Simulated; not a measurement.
# CaZnSi2O6 (Petedunnite): a single-point run

The task is a single point on CaZnSi2O6 (Petedunnite) that gives the gradients at the nuclei.

Computed with an electronic-structure code (DFT, PBE, plane-wave PAW, default files, scalar-relativistic, unless a step's input says otherwise).

### Step 1. The starting structure

Symmetry: C2/c, No. 15, monoclinic system. The conventional cell has a = 9.796 Å, b = 8.978 Å, c = 5.251 Å, α = 90.00°, β = 106.03°, γ = 90.00°. Ca (site symmetry 2) is surrounded by 6 O at 2.32 to 2.60 Å. Around Zn (site symmetry 2) lie 6 O at 2.07 to 2.16 Å. Si (site symmetry 1) has 4 O at 1.58 to 1.68 Å as nearest neighbours. O (site symmetry 1) has 1 Si at 1.60 Å and 2 Zn at 2.07 to 2.16 Å as nearest neighbours. O (site symmetry 1) is surrounded by 1 Si at 1.58 Å and 1 Zn at 2.07 Å. Around O (site symmetry 1) lie 2 Si at 1.67 to 1.68 Å.

Structure file:

```cif
data_structure
_symmetry_space_group_name_H-M 'C2/c'
_symmetry_Int_Tables_number 15
_cell_length_a 9.7955
_cell_length_b 8.9781
_cell_length_c 5.2510
_cell_angle_alpha 90.000
_cell_angle_beta 106.033
_cell_angle_gamma 90.000
_cell_volume 443.84
loop_
_atom_site_label
_atom_site_type_symbol
_atom_site_symmetry_multiplicity
_atom_site_Wyckoff_symbol
_atom_site_fract_x
_atom_site_fract_y
_atom_site_fract_z
_atom_site_occupancy
Ca1 Ca 4 e 0.00000 0.29913 0.75000 1
Zn1 Zn 4 e 0.00000 0.90553 0.75000 1
Si1 Si 8 f 0.78648 0.59259 0.72949 1
O1 O 8 f 0.61660 0.58882 0.64420 1
O2 O 8 f 0.86030 0.74800 0.82200 1
O3 O 8 f 0.85015 0.51880 0.49370 1
```

### Step 2. The run

Input file input.yaml:

```yaml
crystal:
  lattice:
    - [4.89775, -4.48905, 0.0]
    - [4.89775, 4.48905, 0.0]
    - [-1.4502787155, 0.0, 5.0467507019]
  atoms:
    - { symbol: Ca, position: [0.70087, 0.29913, 0.25] }
    - { symbol: Ca, position: [0.29913, 0.70087, 0.75] }
    - { symbol: Zn, position: [0.09447, 0.90553, 0.25] }
    - { symbol: Zn, position: [0.90553, 0.09447, 0.75] }
    - { symbol: Si, position: [0.19389, 0.37907, 0.22949] }
    - { symbol: Si, position: [0.62093, 0.80611, 0.27051] }
    - { symbol: Si, position: [0.80611, 0.62093, 0.77051] }
    - { symbol: Si, position: [0.37907, 0.19389, 0.72949] }
    - { symbol: O, position: [0.02778, 0.20542, 0.1442] }
    - { symbol: O, position: [0.79458, 0.97222, 0.3558] }
    - { symbol: O, position: [0.97222, 0.79458, 0.8558] }
    - { symbol: O, position: [0.20542, 0.02778, 0.6442] }
    - { symbol: O, position: [0.1123, 0.6083, 0.322] }
    - { symbol: O, position: [0.3917, 0.8877, 0.178] }
    - { symbol: O, position: [0.8877, 0.3917, 0.678] }
    - { symbol: O, position: [0.6083, 0.1123, 0.822] }
    - { symbol: O, position: [0.33135, 0.36895, 0.9937] }
    - { symbol: O, position: [0.63105, 0.66865, 0.5063] }
    - { symbol: O, position: [0.66865, 0.63105, 0.0063] }
    - { symbol: O, position: [0.36895, 0.33135, 0.4937] }
kpoints:
  mp_grid: { grid: [4, 4, 5] }
scf:
  occupations: { method: fermi_dirac, width: 0.02 }
  max_iter: 75
hamiltonian:
  xc: pbe
  pseudopotentials: { kind: paw }
output:
  forces: true
  stress: true
  populations: true
  efg:
    quadrupole_moments_barn: { Ca: -0.0408, Zn: 0.122, O: -0.02558 }
    contact_densities: true
basis:
  ecutrho_ratio: 1
```

Started as:

```bash
$ dft run input.yaml --threads 1 --pin off --max-ram 3072MiB --backend cpu --events-out ev --progress --plain --runs-dir out
```

Q: Will this input give a usable result? If not, why, and what should change?

The program finished normally, with warnings (cutoff below recommended). Its log warns: «basis.ecutrho_ratio = 1 (ecutrho = 420 eV) is below the records' recommended 1680 eV»

In the input, basis.ecutrho_ratio is 1. The density cutoff must be at least four times the energy cutoff of the waves.

To check: delete basis.ecutrho_ratio (the default then holds).

Cost: of two timed runs behind this (inputs of 20 atoms), the shorter needed 35 s of wall time and the longer 53 s, on one thread of Intel Xeon Platinum 8488C (Sapphire Rapids). The hosts were shared, and the program was a development build.
